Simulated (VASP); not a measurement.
Wanted: the native input for a VASP 6.6.1 run.

| Quantity | Value |
| --- | --- |
| Task | relaxation of cell and atoms |
| Functional | PBE |
| Potentials or basis | VASP PAW PBE potentials, release 64 (Si, O) |
| Cutoff | 600 eV |
| k mesh | 6 × 6 × 5 |
| Occupations | gaussian, width 0.03 eV |
| Spin | no spin polarisation |
| Further INCAR settings | ALGO = Normal; EDIFF = 1e-06; IBRION = 2; EDIFFG = -0.01; NSW = 90; ISIF = 3 |

The structure of SiO2 (Quartz) lies in POSCAR:

```
SiO2
1.0
    4.9158000000      0.0000000000      0.0000000000
   -2.4579000000      4.2572076799      0.0000000000
    0.0000000000      0.0000000000      5.4091000000
Si O
3 6
Direct
    0.5303000000      0.0000000000      0.3333333333
    0.0000000000      0.5303000000      0.6666666667
    0.4697000000      0.4697000000      0.0000000000
    0.1462000000      0.4142000000      0.8810000000
    0.5858000000      0.7320000000      0.2143333333
    0.2680000000      0.8538000000      0.5476666667
    0.4142000000      0.1462000000      0.1190000000
    0.7320000000      0.5858000000      0.7856666667
    0.8538000000      0.2680000000      0.4523333333
```

One way to write it, as run:

INCAR

```
SYSTEM = SiO2
  PREC = Accurate
  ENCUT = 600
  EDIFF = 1E-6
  ISMEAR = 0
  SIGMA = 0.03
  LREAL = .FALSE.
  LASPH = .TRUE.
  NELM = 80
  ALGO = Normal
  ISIF = 3
  LWAVE = .FALSE.
  LCHARG = .FALSE.
  GGA = PE
  IBRION = 2
  NSW = 90
  EDIFFG = -0.01
  KPAR = 4
```

KPOINTS

```
Automatic mesh
0
G
  6 6 5
  0 0 0
```

Potentials or basis: VASP PAW PBE potentials, release 64 (Si, O).

The run is started by

```sh
$ cat potpaw_PBE.64/Si/POTCAR potpaw_PBE.64/O/POTCAR > POTCAR
$ mpirun -np 4 vasp_std > vasp.out
```

Results of the run:

| Property | Result |
| --- | --- |
| Relaxed volume | 13.31 Å³/atom |
| Relaxed cell | a = 5.015 Å, b = 5.015 Å, c = 5.500 Å, α = 90.00°, β = 90.00°, γ = 120.00° |
| Space group after relaxing (to 0.05 Å) | P3_121 (No. 152) |
| Energy gained by relaxing | 10.9 meV/atom |
| Ionic steps | 25 |
| Pressure after relaxing | 0.0 GPa |
| Largest force after relaxing | 0.009 eV/Å |
| Band gap on the k mesh | 5.69 eV, indirect (least direct gap 6.02 eV) |

Caveat: an odd mesh through Γ misses points on the zone boundary, where band edges often lie.

Run time: 3.4 min on 4 MPI ranks on AMD EPYC 9R45 (Zen 5), with other jobs on the host, peak memory 0.29 GiB a rank.
